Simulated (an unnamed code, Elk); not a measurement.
Files that Elk wrote for Y, in atomic units. Computed with Elk 11.2.3 with local patches, DFT, PBE, all-electron APW+lo, Dirac cores, scalar-relativistic bands.

```xyz
1
Lattice="0.0000 2.5520 2.5520 2.5520 0.0000 2.5520 2.5520 2.5520 0.0000" Properties=species:S:1:pos:R:3 pbc="T T T"
Y     0.0000    0.0000    0.0000
```

Structure from Materials Project entry mp-9 (possibly hypothetical), not relaxed further.

Sampling and basis: a Γ-centred 10×10×10 k mesh, Fermi–Dirac smearing of 0.0544 eV, R·Kmax = 8 on the mean sphere radius, lmax = 10, no spin polarisation; the unnamed code's LAPW agrees with Elk's plain run of this crystal in finding no gap (where the two part, Elk's levels and gaps are left out).

Spin polarisation is left out, and whether a magnetic state lies lower isn't shown here.

LINENGY.OUT

```
Species : 1 (Y), atom : 1
 APW functions :
  l = 0, energy derivative = 0 :   0.1500000000    
  l = 1, energy derivative = 0 :   0.1500000000    
  l = 2, energy derivative = 0 :   0.1500000000    
  l = 3, energy derivative = 0 :   0.1500000000    
  l = 4, energy derivative = 0 :   0.1500000000    
  l = 5, energy derivative = 0 :   0.1500000000    
  l = 6, energy derivative = 0 :   0.1500000000    
  l = 7, energy derivative = 0 :   0.1500000000    
  l = 8, energy derivative = 0 :   0.1500000000    
  l = 9, energy derivative = 0 :   0.1500000000    
  l = 10, energy derivative = 0 :   0.1500000000    
 local-orbital functions :
  l.o. = 1, l = 0, energy derivative = 0 :   0.1500000000    
  l.o. = 1, l = 0, energy derivative = 1 :   0.1500000000    
  l.o. = 2, l = 1, energy derivative = 0 :   0.1500000000    
  l.o. = 2, l = 1, energy derivative = 1 :   0.1500000000    
  l.o. = 3, l = 2, energy derivative = 0 :   0.1500000000    
  l.o. = 3, l = 2, energy derivative = 1 :   0.1500000000    
  l.o. = 4, l = 0, energy derivative = 0 :   0.1500000000    
  l.o. = 4, l = 0, energy derivative = 0 :   -1.333416279    
  l.o. = 5, l = 1, energy derivative = 0 :   0.1500000000    
  l.o. = 5, l = 1, energy derivative = 0 :  -0.5846523960
```

EVALCORE.OUT

```
Species :    1 (Y), atom :    1
 n =  1, l =  0, k =  1 :   -619.1822386    
 n =  2, l =  0, k =  1 :   -84.46751699    
 n =  2, l =  1, k =  1 :   -77.06574263    
 n =  2, l =  1, k =  2 :   -74.24508776    
 n =  3, l =  0, k =  1 :   -13.12308339    
 n =  3, l =  1, k =  1 :   -10.40068634    
 n =  3, l =  1, k =  2 :   -9.959806963    
 n =  3, l =  2, k =  2 :   -5.170948248    
 n =  3, l =  2, k =  3 :   -5.092116978
```

Q: The reference level, the Fermi level, lies at 0.23125 Ha. How far below it, in eV, is the 2p3/2 level of the first atom?

A: 2026.6 eV.

Wall-clock: unnamed code, 4.7 s, on one thread (processor not recorded). Time covers all that its run computed. The unnamed code was a development build.
